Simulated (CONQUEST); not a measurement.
The system is SnS2 (Berndtite-2T).

```
CELL_PARAMETERS angstrom
3.63900 0.00000 0.00000
0.00000 5.86800 0.00000
0.00000 0.00000 6.30293
ATOMIC_POSITIONS crystal
Sn 0.00000 0.00000 0.00000
Sn 0.50000 0.00000 0.50000
S 0.00000 0.75000 0.33333
S 0.50000 0.75000 0.83333
S 0.00000 0.25000 0.66667
S 0.50000 0.25000 0.16667
```

Program: CONQUEST 1.3. Alike in all runs: task single point; level PBE; no spin polarisation; cell as given; k mesh 7 × 5 × 4; smearing fermi-dirac 0.05 eV.

Order these runs on this cell by their pressure, lowest first.
A. potentials or basis PseudoDojo NC PBE, SZ, grid cutoff 120 Ha
B. potentials or basis PseudoDojo NC PBE, DZ, grid cutoff 120 Ha
C. potentials or basis PseudoDojo NC PBE, SZP, grid cutoff 120 Ha
D. potentials or basis PseudoDojo NC PBE, DZP, grid cutoff 120 Ha

D (5.6 GPa), C (7.7 GPa), B (12.0 GPa), A (18.5 GPa).

Caveats: this functional lacks dispersion, which binds the layers, so the pressure and a relaxed spacing across them are unreliable; the basis of atomic orbitals isn't converged, which shifts pressures, moduli and gaps; the atomic basis is small (some runs); the box holds several primitive cells, so bands are folded and the points are those of the box's own zone (some runs).

Cost: 4 timed runs behind this (PBE single point) needed 8.4 to 31 s of wall time each, on one thread of AMD EPYC 9R45 (Zen 5). Launch command: `Conquest`. The hosts were shared with other jobs.
